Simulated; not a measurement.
Convergence test, Al2O3

The calculation used DFT PBEsol, scalar-relativistic, plane waves, PAW.

```cif
data_structure
_symmetry_space_group_name_H-M 'P 1'
_symmetry_Int_Tables_number 1
_cell_length_a 5.5520
_cell_length_b 5.5713
_cell_length_c 4.8645
_cell_angle_alpha 90.292
_cell_angle_beta 89.248
_cell_angle_gamma 59.362
_cell_volume 129.44
loop_
_atom_site_label
_atom_site_type_symbol
_atom_site_fract_x
_atom_site_fract_y
_atom_site_fract_z
_atom_site_occupancy
Al1 Al 0.97097 0.68681 0.91451 1
Al2 Al 0.35706 0.99148 0.92576 1
Al3 Al 0.65012 0.00481 0.44708 1
Al4 Al 0.98792 0.33707 0.44295 1
O1 O 0.79401 0.20750 0.48816 1
O2 O 0.91663 0.65360 0.56479 1
O3 O 0.34736 0.11275 0.56212 1
O4 O 0.64713 0.91555 0.07605 1
O5 O 0.11134 0.32050 0.08580 1
O6 O 0.22305 0.78825 0.99677 1
```

The plane-wave cutoff is 420 eV. The occupation rule is Gaussian smearing, 0.02 eV and the spin treatment is unpolarised.

The atoms are held and the k-point mesh is swept. Energies are extrapolated to zero smearing and count from the reference run, 6×6×6. The cell was strained and its atoms displaced at random, so that forces don't vanish. The meshes are Γ-centred. Pressure is positive in compression.

Times are rough; the reference took 48 s on 2 threads of Arm Neoverse N1, on a shared host, peak memory 0.59 GiB.

```
 mesh  ΔE (meV/atom) P (GPa) largest change of a force component (eV/Å) gap on mesh (eV) irreducible points wall time (s)
1×1×1            152     7.79                                       0.715             3.397                   1            1.2
2×2×2           2.53     7.38                                       0.015             3.520                   8            2.6
4×4×4           0.00     7.39                                       0.000             3.525                  36             15
6×6×6           0.00     7.39                                       0.000             3.525                 112             48
```

This form isn't the usual stable structure of the compound.